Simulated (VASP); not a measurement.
# HBr (Cmc2_1) in VASP: single point with PBE+D3(BJ)

Aim: the single point of HBr with PBE+D3(BJ).

Everything below comes from runs of VASP 6.6.1. Logs are shortened: lines on timing, memory, paths and dates and some standing lists are left out, and cuts for length are marked.

## Step 1: The crystal as given

Symmetry: Cmc2_1, No. 36, orthorhombic system. The conventional cell has a = 6.120 Å, b = 5.440 Å, c = 5.614 Å, α = 90.00°, β = 90.00°, γ = 90.00°. H (site symmetry m) has 1 Br at 1.38 Å as nearest neighbours. Around Br (site symmetry m) lie 1 H at 1.38 Å.

## Step 2: Single point, PBE+D3(BJ)

INCAR reads:

```
PREC = Accurate
ENCUT = 520
EDIFF = 1E-6
ISMEAR = 0
SIGMA = 0.05
LREAL = False
LASPH = True
NELM = 100
ALGO = Fast
ISIF = 2
LWAVE = False
LCHARG = False
GGA = PE
IVDW = 12
NBANDS = 16
```

KPOINTS reads:

```
Automatic mesh
0
Gamma
  6 6 4
```

POSCAR reads:

```
HBr
1.0
    3.0600000000     -2.7200000000      0.0000000000
    3.0600000000      2.7200000000      0.0000000000
    0.0000000000      0.0000000000      5.6140000000
H Br
2 2
Direct
    0.9250000000      0.0750000000      0.8210000000
    0.0750000000      0.9250000000      0.3210000000
    0.7500000000      0.2500000000      0.0000000000
    0.2500000000      0.7500000000      0.5000000000
```

Potentials or basis: VASP PAW PBE potentials, release 64 (H, Br).

Run with:

```sh
$ cat potpaw_PBE.64/H/POTCAR potpaw_PBE.64/Br/POTCAR > POTCAR
$ mpirun -np 1 vasp_std > vasp.out
```

OUTCAR:

```text
PREC = Accurate
   ENCUT = 520
   EDIFF = 1E-6
   ISMEAR = 0
   LREAL = False
   LASPH = True
   NELM = 100
   ISIF = 2
   GGA = PE
   IVDW = 12
 IVDW          = 12

 ion  position               nearest neighbor table
   1  0.925  0.075  0.821-   3 1.38
   2  0.075  0.925  0.321-   4 1.38
   3  0.750  0.250  0.000-   1 1.38
   4  0.250  0.750  0.500-   2 1.38

  LATTYP: Found a base centered orthorhombic cell.
 ALAT       =     5.4400000000
 B/A-ratio  =     1.1250000000
 C/A-ratio  =     1.0319852941

  Lattice vectors:

 A1 = (  -3.0600000000,  -2.7200000000,   0.0000000000)
 A2 = (   3.0600000000,  -2.7200000000,   0.0000000000)
 A3 = (   0.0000000000,   0.0000000000,   5.6140000000)

Analysis of symmetry for initial positions (statically):
=====================================================================
 Subroutine PRICEL returns:
 Original cell was already a primitive cell.

 Routine SETGRP: Setting up the symmetry group for a
 base centered orthorhombic supercell.

 Subroutine GETGRP returns: Found  4 space group operations
 (whereof  2 operations were pure point group operations)
 out of a pool of  8 trial point group operations.

The static configuration has the point symmetry C_1h.
 The point group associated with its full space group is C_2v.

Analysis of symmetry for dynamics (positions and initial velocities):
=====================================================================
 Subroutine PRICEL returns:
 Original cell was already a primitive cell.

 Routine SETGRP: Setting up the symmetry group for a
 base centered orthorhombic supercell.

 Subroutine GETGRP returns: Found  4 space group operations
 (whereof  2 operations were pure point group operations)
 out of a pool of  8 trial point group operations.

The dynamic configuration has the point symmetry C_1h.
 The point group associated with its full space group is C_2v.

 Subroutine INISYM returns: Found  4 space group operations
 (whereof  2 operations are pure point group operations),
 and found     1 'primitive' translations

----------------------------------------------------------------------------------------

                                     Primitive cell

  volume of cell :      93.4529

[... 91 lines left out ...]
   NELM   =    100;   NELMIN=  2; NELMDL= -5     # of ELM steps
   EDIFF  = 0.1E-05   stopping-criterion for ELM
   LREAL  =      F    real-space projection
   EDIFFG = 0.1E-04   stopping-criterion for IOM
   NSW    =      0    number of steps for IOM
   IBRION =     -1    ionic relax: 0-MD 1-quasi-New 2-CG
   NFREE  =      0    steps in history (QN), initial steepest desc. (CG)
   ISIF   =      2    stress and relaxation
   ISYM   =      2    0-nonsym 1-usesym 2-fastsym
   POTIM  = 0.5000    time-step for ionic-motion
   TEBEG  =    0.0;   TEEND  =   0.0 temperature during run
   PSTRESS=    0.0 pullay stress
   NELECT =      16.0000    total number of electrons
   NUPDOWN=      -1.0000    fix difference up-down
   EMIN   =  10.00;   EMAX   =-10.00  energy-range for DOS
   EFERMI =   0.00;   METHOD = LEGACY
   ISMEAR =     0;   SIGMA  =   0.05  broadening in eV -4-tet -1-fermi 0-gaus
   EFERMI_NEDOS =   21; number of points for ismear=-14 and -15
   IALGO  =     68    algorithm
   IMIX   =      4    mixing-type and parameters
     AMIX     =   0.40;   BMIX     =  1.00
     AMIX_MAG =   1.60;   BMIX_MAG =  1.00
  volume/ion in A,a.u.               =      23.36       157.66
  Fermi-wavevector in a.u.,A,eV,Ry     =   0.909042  1.717840 11.243273  0.826357
  Thomas-Fermi vector in A             =   2.033040
   LORBIT       =      0    0 simple, 1 ext, 2 COOP (PROOUT), +10 PAW based schemes
   GGA     = PE    functional components
   LHFCALC =     F    Hartree Fock is set to
   AEXX    =    0.0000 exact exchange contribution
   IVDW    =    12    specifies the selected vdW correction
   LEPSILON=     F    determine dielectric tensor
   LRPA    =     F    only Hartree local field effects (RPA)
 non-spin polarized calculation
 RMM-DIIS sequential band-by-band and
 Gauss-broadening in eV      SIGMA  =   0.05
  energy-cutoff  :      520.00
  volume of cell :       93.45
 maximum number of plane-waves:      2534
   NGX = 15   NGY = 15   NGZ = 21

 number of electron      15.9999996 magnetization

 Free energy of the ion-electron system (eV)
  ---------------------------------------------------
  ext. energy  EPLUGINS =         0.00000000
  ---------------------------------------------------
  free energy    TOTEN  =       -10.89214569 eV

  energy without entropy =      -10.89214569  energy(sigma->0) =      -10.89214569

 E-fermi :  -1.7082     XC(G=0):  -7.0956

 val. band max:       -1.9943988107   @ k =   0.0000   0.0000   0.0000
 cond. band min:       2.7754051437   @ k =   0.0000   0.0000   0.0000
 fundamental gap:      4.7698039545
 Fermi energy:        -1.7082000173

 k-point     1 :       0.0000    0.0000    0.0000
  band No.  band energies     occupation
      1     -16.3079      2.00000
      2     -15.7621      2.00000
      3      -6.8957      2.00000
      4      -6.1199      2.00000
      5      -2.6449      2.00000
      6      -2.5069      2.00000
[... 433 lines left out ...]
      3      -6.6643      2.00000
      4      -6.4888      2.00000
      5      -3.6252      2.00000
      6      -3.0899      2.00000
[... 8 lines left out ...]
     15      10.1945      0.00000
     16      10.6666      0.00000

 [... further k-points ...]

------------------------ aborting loop because EDIFF is reached ----------------------------------------

 Edisp (eV)   -0.42503

 E8    (eV) :    -0.1540

  FORCE on cell =-STRESS in cart. coord.  units (eV):
  Direction    XX          YY          ZZ          XY          YZ          ZX
  --------------------------------------------------------------------------------------
  -------------------------------------------------------------------------------------
  Total       0.04426     2.14998     2.35086     0.00000     0.00000     0.00000
  in kB       0.75878    36.85978    40.30374     0.00000     0.00000     0.00000
  external pressure =       25.97 kB  Pullay stress =        0.00 kB

 VOLUME and BASIS-vectors are now :
 -----------------------------------------------------------------------------
  energy-cutoff  :      520.00
  volume of cell :       93.45
      direct lattice vectors                 reciprocal lattice vectors
     3.060000000 -2.720000000  0.000000000     0.163398693 -0.183823529  0.000000000
     3.060000000  2.720000000  0.000000000     0.163398693  0.183823529  0.000000000
     0.000000000  0.000000000  5.614000000     0.000000000  0.000000000  0.178126113

 POSITION                                       TOTAL-FORCE (eV/Angst)
 -----------------------------------------------------------------------------------
      3.06000     -2.31200      4.60909         0.000000     -1.184562     -1.235472
      3.06000      2.31200      1.80209         0.000000      1.184562     -1.235472
      3.06000     -1.36000      0.00000         0.000000      1.186761      1.235472
      3.06000      1.36000      2.80700         0.000000     -1.186761      1.235472
 -----------------------------------------------------------------------------------
    total drift:                               -0.000000      0.000000     -0.000622

  FREE ENERGIE OF THE ION-ELECTRON SYSTEM (eV)
  ---------------------------------------------------
  free  energy   TOTEN  =       -11.3171779005 eV

  energy  without entropy=      -11.3171779005  energy(sigma->0) =      -11.31717790
```

OSZICAR:

```text
N       E                     dE             d eps       ncg     rms          rms(c)
DAV:   1     0.818063077319E+02    0.81806E+02   -0.62144E+03  1248   0.810E+02
DAV:   2    -0.439156223769E+01   -0.86198E+02   -0.80792E+02  1768   0.146E+02
DAV:   3    -0.110068222776E+02   -0.66153E+01   -0.65986E+01  1592   0.467E+01
DAV:   4    -0.110623312586E+02   -0.55509E-01   -0.55505E-01  1528   0.511E+00
DAV:   5    -0.110627699894E+02   -0.43873E-03   -0.43873E-03  1656   0.458E-01    0.967E+00
RMM:   6    -0.109264183010E+02    0.13635E+00   -0.97363E-02  1248   0.144E+00    0.548E+00
RMM:   7    -0.108923696065E+02    0.34049E-01   -0.15164E-01  1388   0.197E+00    0.477E-01
RMM:   8    -0.108920289587E+02    0.34065E-03   -0.11570E-02  1271   0.668E-01    0.701E-02
RMM:   9    -0.108920680752E+02   -0.39117E-04   -0.96593E-04  1632   0.242E-01    0.382E-02
RMM:  10    -0.108921361358E+02   -0.68061E-04   -0.20720E-04  1536   0.110E-01    0.179E-02
RMM:  11    -0.108921449021E+02   -0.87662E-05   -0.38881E-05  1500   0.492E-02    0.125E-02
RMM:  12    -0.108921456899E+02   -0.78782E-06   -0.67380E-06  1632   0.204E-02
   1 F= -.11317178E+02 E0= -.11317178E+02  d E =-.115572E-17
```

Wall time 22 s (1 thread of Intel Xeon 6975P-C (Granite Rapids), shared host); peak memory 0.21 GiB.

Results:

```
Free energy                : -11.3172 eV
Pressure                   : 2.6 GPa
Largest force              : 1.713 eV/Å
Band gap on the k mesh     : 4.77 eV, direct
Dispersion energy per atom : -0.106 eV
```

Forces in eV/Å, atoms in the order of the input:
```
H    0.000 -1.185 -1.235
H    0.000  1.185 -1.235
Br   0.000  1.187  1.235
Br   0.000 -1.187  1.235
```

Caveat: forces of over 1 eV/Å show positions far from the minimum, so gaps and moduli don't describe the material at rest.
